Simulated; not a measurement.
**InGaP2: Al on the In sites**

The calculation used an electronic-structure code, DFT r2SCAN, scalar-relativistic, plane waves, PAW. Settings: 500 eV cutoff, 6×6×4 k-mesh, Gaussian smearing of 0.02 eV, no spin polarisation.

Starting point, cell and atoms relaxed:

```xyz
16
Lattice="-8.0276 0.0000 0.0000 -4.0138 6.9521 0.0000 -4.0138 2.3174 -6.5882" Properties=species:S:1:pos:R:3 pbc="T T T"
In   -4.0138    4.6347   -3.2821
In   -2.0069    1.1587   -3.2821
In   -8.0276    4.6347   -3.2821
In   -6.0207    1.1587   -3.2821
Ga   -8.0276    2.3174   -6.5835
Ga  -10.0345    5.7934   -6.5835
Ga   -4.0138    2.3174   -6.5835
Ga   -6.0207    5.7934   -6.5835
P    -8.0276    2.3174   -4.2303
P   -10.0345    5.7934   -4.2303
P    -4.0138    2.3174   -4.2303
P    -6.0207    5.7934   -4.2303
P    -4.0138    4.6347   -0.7276
P    -2.0069    1.1587   -0.7276
P    -8.0276    4.6347   -0.7276
P    -6.0207    1.1587   -0.7276
```

Al takes some of the 4 In sites (atoms counted from 1 in the order above); cell and atoms are relaxed within the symmetry of each ordered start. The mixing energy is per mixed site over the two end members in this structure and cell, which needn't be the stable phases, so a gain doesn't show that the mixture is stable. These are small ordered cells, not random alloys. Gaps are generalised Kohn–Sham gaps, read on the k-mesh where the zone wasn't searched.

End members: InGaP2 at 22.98 Å³/atom and AlGaP2 at 20.42 Å³/atom.

Q: Do In and Al mix with a gain or a cost in energy here?

A: With a cost in all cells computed: 14.2 meV/site at x = 0.250 (sites 2), 19.6 meV/site at x = 0.500 (sites 2 4), 15.3 meV/site at x = 0.750 (sites 1 3 4).

Q: How well does Vegard's rule hold for the volume?

A: The excess over the straight line is -0.17 % at x = 0.250, -0.23 % at x = 0.500, -0.17 % at x = 0.750.

Q: The end members' gaps are 1.08 and 1.89 eV. How does the gap bow?

A: 1.38 eV at x = 0.250 (+0.10 eV from the line), 1.60 eV at x = 0.500 (+0.11 eV from the line), 1.77 eV at x = 0.750 (+0.08 eV from the line).

Cost: 5 runs of about 70 core-minutes in all, on Oxide Virtual Turin-like Processor (Zen 5) (shared hosts).